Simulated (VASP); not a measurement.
# Te2Pd (Merenskyite) (P-3m1) in VASP: further runs

One crystal, Te2Pd (Merenskyite), is run at these levels: PBE+D3(BJ), PBE; tasks: relaxation of cell and atoms.

All numbers are computed with VASP 6.6.1; they aren't measurements. Logs are shortened: lines on timing, memory, paths and dates and some standing lists are left out, and cuts for length are marked.

### 1 The crystal as given

Symmetry: P-3m1, No. 164, trigonal system. Conventional cell: a = 4.037 Å, b = 4.037 Å, c = 5.126 Å, α = 90.00°, β = 90.00°, γ = 120.00°. Te (site symmetry 3m) has 3 Pd at 2.66 Å as nearest neighbours. Pd (site symmetry -3m) has 6 Te at 2.66 Å as nearest neighbours.

### 2 Relaxation of cell and atoms, PBE+D3(BJ), target pressure 7.95 GPa, at which the enthalpy is minimised

Input file INCAR:

```
ALGO = Normal ; EDIFF = 1E-6
EDIFFG = -0.01 ; ENCUT = 600
GGA = PE ; IBRION = 2
ISIF = 3 ; ISMEAR = 1
IVDW = 12 ; LASPH = True
LCHARG = False ; LREAL = False
LWAVE = False ; NELM = 80
NSW = 90 ; PREC = Accurate
PSTRESS = 79.5 ; SIGMA = 0.1
```

Input file KPOINTS:

```
k-points
0
Gamma
  12 12 7
```

Input file POSCAR:

```
Te2Pd
1.0
    4.0365000000      0.0000000000      0.0000000000
   -2.0182500000      3.4957115424      0.0000000000
    0.0000000000      0.0000000000      5.1262000000
Te Pd
2 1
Direct
    0.3333333333      0.6666666667      0.2500000000
    0.6666666667      0.3333333333      0.7500000000
    0.0000000000      0.0000000000      0.0000000000
```

Potentials or basis: VASP PAW PBE potentials, release 64 (Te, Pd).

On the command line:

```console
$ cat potpaw_PBE.64/Te/POTCAR potpaw_PBE.64/Pd/POTCAR > POTCAR
$ mpirun -np 1 vasp_std > vasp.out
```

OUTCAR:

```text
EDIFF = 1E-6
   EDIFFG = -0.01
   ENCUT = 600
   GGA = PE
   IBRION = 2
   ISIF = 3
   ISMEAR = 1
   IVDW = 12
   LASPH = True
   LREAL = False
   NELM = 80
   NSW = 90
   PREC = Accurate
   PSTRESS = 79.5
 IVDW          = 12

 ion  position               nearest neighbor table
   1  0.333  0.667  0.250-   3 2.66   3 2.66   3 2.66   2 3.46   2 3.46   2 3.46   2 3.46   2 3.46
                             2 3.46
   2  0.667  0.333  0.750-   3 2.66   3 2.66   3 2.66   1 3.46   1 3.46   1 3.46   1 3.46   1 3.46
                             1 3.46
   3  0.000  0.000  0.000-   1 2.66   2 2.66   2 2.66   1 2.66   2 2.66   1 2.66

  LATTYP: Found a hexagonal cell.
 ALAT       =     4.0365000000
 C/A-ratio  =     1.2699616004

  Lattice vectors:

 A1 = (   4.0365000000,   0.0000000000,   0.0000000000)
 A2 = (  -2.0182500000,   3.4957115424,   0.0000000000)
 A3 = (   0.0000000000,   0.0000000000,   5.1262000000)

Analysis of symmetry for initial positions (statically):
=====================================================================
 Subroutine PRICEL returns:
 Original cell was already a primitive cell.

 Routine SETGRP: Setting up the symmetry group for a
 hexagonal supercell.

 Subroutine GETGRP returns: Found 12 space group operations
 (whereof 12 operations were pure point group operations)
 out of a pool of 24 trial point group operations.

The static configuration has the point symmetry D_3d.

Analysis of symmetry for dynamics (positions and initial velocities):
=====================================================================
 Subroutine PRICEL returns:
 Original cell was already a primitive cell.

 Routine SETGRP: Setting up the symmetry group for a
 hexagonal supercell.

 Subroutine GETGRP returns: Found 12 space group operations
 (whereof 12 operations were pure point group operations)
 out of a pool of 24 trial point group operations.

The dynamic configuration has the point symmetry D_3d.

 Subroutine INISYM returns: Found 12 space group operations
 (whereof 12 operations are pure point group operations),
 and found     1 'primitive' translations

----------------------------------------------------------------------------------------

                                     Primitive cell

  volume of cell :      72.3329

  direct lattice vectors                    reciprocal lattice vectors
     4.036500000  0.000000000  0.000000000     0.247739378  0.143032397  0.000000000
    -2.018250000  3.495711542  0.000000000     0.000000000  0.286064793  0.000000000
     0.000000000  0.000000000  5.126200000     0.000000000  0.000000000  0.195076275

  length of vectors
     4.036500000  4.036500000  5.126200000     0.286064793  0.286064793  0.195076275

  position of ions in fractional coordinates (direct lattice)
     0.333333333  0.666666667  0.250000000
     0.666666667  0.333333333  0.750000000
     0.000000000  0.000000000  0.000000000

  ion indices of the primitive-cell ions
   primitive index   ion index
                 1           1
                 2           2
                 3           3

----------------------------------------------------------------------------------------

 KPOINTS: k-points

Automatic generation of k-mesh.
 Grid dimensions read from file:
 generate k-points for:   12   12    7

 Generating k-lattice:

  Cartesian coordinates                     Fractional coordinates (reciprocal lattice)
     0.020644948  0.011919366  0.000000000     0.083333333  0.000000000  0.000000000
     0.000000000  0.023838733  0.000000000     0.000000000  0.083333333  0.000000000
     0.000000000  0.000000000  0.027868039     0.000000000  0.000000000  0.142857143

  Length of vectors
     0.023838733  0.023838733  0.027868039

  Shift w.r.t. Gamma in fractional coordinates (k-lattice)
     0.000000000  0.000000000  0.000000000

 Subroutine IBZKPT returns following result:
 ===========================================

 Found    112 irreducible k-points:

 Following reciprocal coordinates:
            Coordinates               Weight
  0.000000  0.000000  0.000000      1.000000
  0.083333  0.000000  0.000000      6.000000
  0.166667 -0.000000  0.000000      6.000000
  0.250000  0.000000  0.000000      6.000000
  0.333333 -0.000000  0.000000      6.000000
  0.416667  0.000000  0.000000      6.000000
[... 16 lines left out ...]
  0.166667 -0.000000  0.142857      6.000000
  0.000000  0.166667  0.142857      6.000000
 [... further k-points ...]
   k-points           NKPTS =    112   k-points in BZ     NKDIM =    112   number of bands    NBANDS=     15
   number of dos      NEDOS =    301   number of ions     NIONS =      3
   total plane-waves  NPLWV =  43008
   dimension x,y,z NGX =    32 NGY =   32 NGZ =   42
   dimension x,y,z NGXF=    64 NGYF=   64 NGZF=   84
   ions per type =               2   1
   NGX,Y,Z   is equivalent  to a cutoff of  13.18, 13.18, 13.62 a.u.
   NGXF,Y,Z  is equivalent  to a cutoff of  26.36, 26.36, 27.24 a.u.
 SYSTEM =  unknown system
   PREC   = accura    normal or accurate (medium, high low for compatibility)
   ISTART =      0    job   : 0-new  1-cont  2-samecut
   ICHARG =      2    charge: 1-file 2-atom 10-const
   ISPIN  =      1    spin polarized calculation?
   LNONCOLLINEAR =      F non collinear calculations
   LSORBIT =      F    spin-orbit coupling
   LASPH  =      T    aspherical Exc in radial PAW
   ENCUT  =  600.0 eV  44.10 Ry    6.64 a.u.   8.06  8.06 10.24*2*pi/ulx,y,z
   NELM   =     80;   NELMIN=  2; NELMDL= -5     # of ELM steps
   EDIFF  = 0.1E-05   stopping-criterion for ELM
   LREAL  =      F    real-space projection
   EDIFFG = -.1E-01   stopping-criterion for IOM
   NSW    =     90    number of steps for IOM
   IBRION =      2    ionic relax: 0-MD 1-quasi-New 2-CG
   NFREE  =      1    steps in history (QN), initial steepest desc. (CG)
   ISIF   =      3    stress and relaxation
   ISYM   =      2    0-nonsym 1-usesym 2-fastsym
   POTIM  = 0.5000    time-step for ionic-motion
   TEBEG  =    0.0;   TEEND  =   0.0 temperature during run
   PSTRESS=   79.5 pullay stress
   NELECT =      22.0000    total number of electrons
   NUPDOWN=      -1.0000    fix difference up-down
   EMIN   =  10.00;   EMAX   =-10.00  energy-range for DOS
   EFERMI =   0.00;   METHOD = LEGACY
   ISMEAR =     1;   SIGMA  =   0.10  broadening in eV -4-tet -1-fermi 0-gaus
   EFERMI_NEDOS =   21; number of points for ismear=-14 and -15
   IALGO  =     38    algorithm
   IMIX   =      4    mixing-type and parameters
     AMIX     =   0.40;   BMIX     =  1.00
     AMIX_MAG =   1.60;   BMIX_MAG =  1.00
  volume/ion in A,a.u.               =      24.11       162.71
  Fermi-wavevector in a.u.,A,eV,Ry     =   1.100957  2.080507 16.491708  1.212106
  Thomas-Fermi vector in A             =   2.237377
   LORBIT       =      0    0 simple, 1 ext, 2 COOP (PROOUT), +10 PAW based schemes
   GGA     = PE    functional components
   LHFCALC =     F    Hartree Fock is set to
   AEXX    =    0.0000 exact exchange contribution
   IVDW    =    12    specifies the selected vdW correction
   LEPSILON=     F    determine dielectric tensor
   LRPA    =     F    only Hartree local field effects (RPA)
 conjugate gradient relaxation of ions
 non-spin polarized calculation
 Methfessel and Paxton  Order N= 1 SIGMA  =   0.10
  energy-cutoff  :      600.00
  volume of cell :       72.33
 maximum number of plane-waves:      2434
   NGX = 17   NGY = 17   NGZ = 21

--------------------------------------- Ionic step        1  -------------------------------------------

 number of electron      22.0000001 magnetization

 Free energy of the ion-electron system (eV)
  ---------------------------------------------------
  ext. energy  EPLUGINS =         0.00000000
  ---------------------------------------------------
  free energy    TOTEN  =       -12.37255469 eV

  energy without entropy =      -12.37217505  energy(sigma->0) =      -12.37242815

------------------------ aborting loop because EDIFF is reached ----------------------------------------

 Edisp (eV)   -1.61020

 E8    (eV) :    -0.7309

  FORCE on cell =-STRESS in cart. coord.  units (eV):
  Direction    XX          YY          ZZ          XY          YZ          ZX
  --------------------------------------------------------------------------------------
  -------------------------------------------------------------------------------------
  Total       1.59312     1.59312     1.00118     0.00000     0.00000    -0.00000
  in kB      35.28770    35.28770    22.17612     0.00000     0.00000    -0.00000
  external pressure =      -48.58 kB  Pullay stress =       79.50 kB
[... 104 lines left out ...]
  FREE ENERGIE OF THE ION-ELECTRON SYSTEM (eV)
  ---------------------------------------------------
  free  energy   TOTEN  =       -13.8327234236 eV

  energy  without entropy=      -13.8319583835  energy(sigma->0) =      -13.83246841

  enthalpy is  TOTEN    =       -10.5212216974 eV   P V=        3.3115017262

 E-fermi :  10.1270     XC(G=0): -11.1256

 val. band max:       10.1104937716   @ k =   0.0000   0.3333   0.1429
 cond. band min:      10.1319211328   @ k =   0.3333   0.1667   0.0000
 fundamental gap:      0.0214273612
 Fermi energy:        10.1270170941

 k-point     1 :       0.0000    0.0000    0.0000
  band No.  band energies     occupation
      1      -4.3997      2.00000
      2       0.0960      2.00000
      3       3.3011      2.00000
      4       4.5756      2.00000
      5       4.5756      2.00000
      6       6.3788      2.00000
      7       6.3788      2.00000
      8       7.5335      2.00000
      9      10.0657      1.85162
     10      10.0657      1.85162
     11      10.4320     -0.00014
     12      10.4320     -0.00014
     13      11.9495     -0.00000
     14      13.2996      0.00000
     15      15.8699      0.00000
[... 397 lines left out ...]
 k-point    24 :       0.0000    0.1667    0.1429
  band No.  band energies     occupation
      1      -3.9768      2.00000
      2      -0.4995      2.00000
      3       3.7425      2.00000
      4       4.6597      2.00000
      5       5.2068      2.00000
      6       5.9209      2.00000
      7       6.3111      2.00000
      8       7.1558      2.00000
      9       8.1084      2.00000
     10       9.2381      2.00000
     11      10.6929     -0.00000
     12      10.8770     -0.00000
     13      11.8317     -0.00000
     14      14.4393      0.00000
     15      15.3541      0.00000

 [... further k-points ...]

[... ionic steps 4 to 10 ...]

--------------------------------------- Ionic step       11  -------------------------------------------

 number of electron      21.9999999 magnetization

------------------------ aborting loop because EDIFF is reached ----------------------------------------

 Edisp (eV)   -1.78223

 E8    (eV) :    -0.8093
[... 75 lines left out ...]
  enthalpy is  TOTEN    =       -10.6996908935 eV   P V=        3.2583905639

--------------------------------------- Ionic step       13  -------------------------------------------

 number of electron      21.9999999 magnetization

 Free energy of the ion-electron system (eV)
  ---------------------------------------------------
  ext. energy  EPLUGINS =         0.00000000
  ---------------------------------------------------
  free energy    TOTEN  =       -12.17924692 eV

  energy without entropy =      -12.17944417  energy(sigma->0) =      -12.17931267

 E-fermi :   9.8155     XC(G=0): -11.0328

 val. band max:        9.8116312598   @ k =   0.0000   0.3333   0.1429
 cond. band min:       9.8237301382   @ k =   0.3333   0.1667   0.0000
 fundamental gap:      0.0120988784
 Fermi energy:         9.8154988728

 k-point     1 :       0.0000    0.0000    0.0000
  band No.  band energies     occupation
      1      -4.5415      2.00000
      2      -0.1845      2.00000
      3       3.1555      2.00000
      4       4.4138      2.00000
      5       4.4138      2.00000
      6       6.1839      2.00000
      7       6.1839      2.00000
      8       7.2909      2.00000
      9       9.7593      1.80488
     10       9.7593      1.80488
     11      10.1056     -0.00032
     12      10.1056     -0.00032
     13      11.5978     -0.00000
     14      13.0268      0.00000
     15      15.4344      0.00000
[... 397 lines left out ...]
 k-point    24 :       0.0000    0.1667    0.1429
  band No.  band energies     occupation
      1      -4.1295      2.00000
      2      -0.7476      2.00000
      3       3.5853      2.00000
      4       4.4931      2.00000
      5       5.0263      2.00000
      6       5.7204      2.00000
      7       6.1187      2.00000
      8       6.9176      2.00000
      9       7.8422      2.00000
     10       8.9534      2.00000
     11      10.3637     -0.00000
     12      10.5422     -0.00000
     13      11.4885     -0.00000
     14      14.1544      0.00000
     15      15.0002      0.00000

 [... further k-points ...]

------------------------ aborting loop because EDIFF is reached ----------------------------------------

 Edisp (eV)   -1.78155

 E8    (eV) :    -0.8090

  FORCE on cell =-STRESS in cart. coord.  units (eV):
  Direction    XX          YY          ZZ          XY          YZ          ZX
  --------------------------------------------------------------------------------------
  -------------------------------------------------------------------------------------
  Total       3.23633     3.23633     3.25615    -0.00000     0.00000     0.00000
  in kB      78.89591    78.89591    79.37903    -0.00000     0.00000     0.00000
  external pressure =       -0.44 kB  Pullay stress =       79.50 kB
[... 18 lines left out ...]
  FREE ENERGIE OF THE ION-ELECTRON SYSTEM (eV)
  ---------------------------------------------------
  free  energy   TOTEN  =       -13.9607989338 eV

  energy  without entropy=      -13.9609961824  energy(sigma->0) =      -13.96086468

  enthalpy is  TOTEN    =       -10.6996893141 eV   P V=        3.2611096197

 reached required accuracy - stopping structural energy minimisation
```

It took 12 min on 1 thread of Intel Xeon Platinum 8175M at 2.50GHz (Skylake/Cascade Lake), shared host; peak memory 0.35 GiB.

What came out:

- Free energy: -13.9608 eV
- Relaxed volume: 21.91 Å³/atom
- Relaxed cell: a = 3.961 Å, b = 3.961 Å, c = 4.837 Å, α = 90.00°, β = 90.00°, γ = 120.00°
- Space group after relaxing (to 0.05 Å): P-3m1 (No. 164)
- Energy change on relaxing (the enthalpy is what falls): +7.3 meV/atom
- Ionic steps: 13
- Pressure after relaxing: 7.9 GPa
- Band gap on the k mesh: none (metal or under the smearing width)
- Dispersion energy per atom: -0.594 eV

Step by step:
```
step  energy change (eV)  largest force (eV/Å)  pressure (GPa)  volume (Å³)
   1              0.0000                0.9782            3.09        72.33
   2              0.2550                1.5820           14.49        64.94
   3              0.1500                1.4347           11.15        66.74
   4              0.0825                0.8185           10.44        65.58
   5              0.1614                0.5049           11.24        63.72
   6              0.0863                0.2594           10.50        64.64
   7              0.0924                0.1482           10.53        64.50
   8             -0.0221                0.0094            6.13        66.73
   9              0.0214                0.0702            7.96        65.74
  10              0.0226                0.0718            8.01        65.72
  11              0.0235                0.0412            8.02        65.69
  12              0.0247                0.0035            8.01        65.67
  13              0.0220                0.0012            7.91        65.72
```

Final structure:
```cif
data_structure
_symmetry_space_group_name_H-M 'P 1'
_symmetry_Int_Tables_number 1
_cell_length_a 3.9610
_cell_length_b 3.9610
_cell_length_c 4.8369
_cell_angle_alpha 90.000
_cell_angle_beta 90.000
_cell_angle_gamma 120.000
_cell_volume 65.72
loop_
_atom_site_label
_atom_site_type_symbol
_atom_site_fract_x
_atom_site_fract_y
_atom_site_fract_z
_atom_site_occupancy
Te1 Te 0.33333 0.66667 0.28068 1
Te2 Te 0.66667 0.33333 0.71932 1
Pd1 Pd 0.00000 0.00000 0.00000 1
```

Caveat: the cell is relaxed towards a set pressure, so the enthalpy falls and the energy may rise; pairwise dispersion overbinds metals, which lowers pressure and volume. The run has no spin-orbit coupling, so splittings on Te are missing.

[end of part 1 of 2]
